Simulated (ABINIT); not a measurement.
**BaSi2: equation of state with LDA**

Crystal: BaSi2.

```
Ba Si
1.0
     4.06203    0.00000    0.00000
    -2.03101    3.51782    0.00000
     0.00000    0.00000    5.40911
Ba Si
1 2
Direct
  0.00000 0.00000 0.00000
  0.33333 0.66667 0.43576
  0.66667 0.33333 0.56424
```

The cell is a database's computed one.

- Program: ABINIT 10.8.3 (patched build)
- Task: equation of state
- Functional: LDA
- Potentials or basis: JTH PAW LDA v2.0
- Cutoff: 408 eV
- k mesh: 8 × 8 × 5
- Occupations: fermi-dirac, width 0.05 eV
- Spin: no spin polarisation

| Quantity | Value |
| --- | --- |
| Equilibrium volume | 24.29 Å³/atom (rough: see the caveat) |
| Bulk modulus at fixed shape and positions | 65 GPa (rough) |

Energy against volume, from the lowest point:
```tsv
volume (Å³/atom)	energy (meV/atom)
24.219	0.00
24.734	1.61
25.249	6.97
25.764	15.87
26.280	27.75
26.795	42.13
27.310	58.68
```

It took 91 s on 1 thread of Intel(R) Xeon(R) 6975P-C (Granite Rapids), with other jobs on the host, peak memory 0.14 GiB.

Caveat: pressures at fixed basis lie under the slope of the energies; this set's barium file shifts pressures by 1.5 GPa and gaps by 0.1 eV against other sets; the minimum lies near or beyond the end of the volumes run; the cell was scaled at fixed shape and fractional positions, which overstates the stiffness of a crystal with free parameters, most of all of layers and chains. Spin-orbit coupling is left out, which matters for the levels of Ba.
